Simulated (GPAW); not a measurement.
Crystal: Cu3Pd.

```xyz
4
Lattice="3.6900 0.0000 0.0000 0.0000 3.6900 0.0000 0.0000 0.0000 3.6900" Properties=species:S:1:pos:R:3 pbc="T T T"
Pd    0.0000    0.0000    0.0000
Cu    1.8450    1.8450    0.0000
Cu    1.8450    0.0000    1.8450
Cu    0.0000    1.8450    1.8450
```

| Quantity | Value |
| --- | --- |
| Program | GPAW 26.7.0 |
| Task | relaxation of cell and atoms |
| Functional | PBEsol |
| Dispersion | D3(BJ)+ATM |
| Potentials or basis | PAW data sets generated in the run's folder for this functional |
| Cutoff | 600 eV |
| Basis | pw |
| k mesh | 7 × 7 × 7 |
| Occupations | fermi-dirac, width 0.05 eV |
| Spin | no spin polarisation |

At the start: pressure -8.1 GPa; volume 12.56 Å³/atom.

**Question.** Where does the relaxation end?

**Answer.** Over 4 steps the energy falls by 14.8 meV/atom and the volume is 11.98 Å³/atom (-4.6 %); space group Pm-3m (No. 221, to 0.05 Å).

The path:
```tsv
step	energy change (eV)	largest force (eV/Å)	pressure (GPa)	volume (Å³)
1	0.0000	0.0000	-8.06	50.24
2	-0.0157	0.0000	-7.03	49.90
3	-0.0587	0.0000	0.63	47.76
4	-0.0592	0.0000	-0.04	47.93
```

Final structure:
```
CELL_PARAMETERS angstrom
3.63242 0.00000 0.00000
0.00000 3.63242 0.00000
0.00000 0.00000 3.63242
ATOMIC_POSITIONS crystal
Pd 0.00000 0.00000 0.00000
Cu 0.50000 0.50000 0.00000
Cu 0.50000 0.00000 0.50000
Cu 0.00000 0.50000 0.50000
```

Caveat: with these Cu and Au data sets, volumes or pressures lay over 1.5 % or 2 GPa off other programs in two to four cells of ten; the real-space grid changes only in steps as the cell moves; pairwise dispersion overbinds metals, which lowers pressure and volume.

Cost: the GPAW run behind this (4 atoms in its input) took 2.5 min of wall time on one thread of Arm Neoverse V1. The host was shared with other jobs, which can slow a run.
